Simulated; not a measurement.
Two runs on TaN

The cell is the one relaxed in the Materials Project (mp-1459), not relaxed further here; entries there can be hypothetical.

First run: DFT, PBEsol, PAW with the program's default frozen-core files, scalar-relativistic.

Command: `dft run input.yaml --threads 1 --pin off --max-ram 2048MiB --backend cpu --events-out ev --progress --plain --runs-dir out` The run took 6.5 s on 1 thread of Arm Neoverse V1, with other jobs on the host, peak memory 0.37 GiB.

```yaml
crystal:
  lattice:
    - [2.9399421781, 0.0, 0.0]
    - [-1.4699710891, 2.5460646119, 0.0]
    - [0.0, 0.0, 2.89017508]
  atoms:
    - { symbol: Ta, position: [0.0, 0.0, 0.5] }
    - { symbol: "N", position: [0.6666666667, 0.3333333333, 0.0] }
kpoints:
  mp_grid: { grid: [13, 13, 11] }
  band_path:
    path:
      - [0.0, 0.0, 0.0]
      - [0.5, 0.0, 0.0]
      - [0.3333333333, 0.3333333333, 0.0]
      - [0.0, 0.0, 0.0]
      - [0.0, 0.0, 0.5]
      - [0.5, 0.0, 0.5]
      - [0.3333333333, 0.3333333333, 0.5]
      - [0.0, 0.0, 0.5]
      - [0.5, 0.0, 0.5]
    npoints: 5
scf:
  occupations: { method: fermi_dirac, width: 0.05 }
hamiltonian:
  xc: pbesol
  pseudopotentials: { kind: paw }
output:
  forces: true
  stress: true
  eigenvalues: true
  efg: { contact_densities: true }
```

Result: converged; pressure -6.20 GPa; no gap on the k mesh; 6 SCF iterations.

No spin–orbit coupling, which matters for the heavy atoms here.

The input is then changed:

```diff
@@ -8,5 +8,5 @@
     - { symbol: "N", position: [0.6666666667, 0.3333333333, 0.0] }
 kpoints:
-  mp_grid: { grid: [13, 13, 11] }
+  mp_grid: { grid: [10, 10, 9] }
   band_path:
     path:
```

Q: What does the second run give?

A: It converged; energy at zero smearing -0.4 meV/atom from the first run; pressure -6.21 GPa; no gap on the k mesh; 6 SCF iterations.
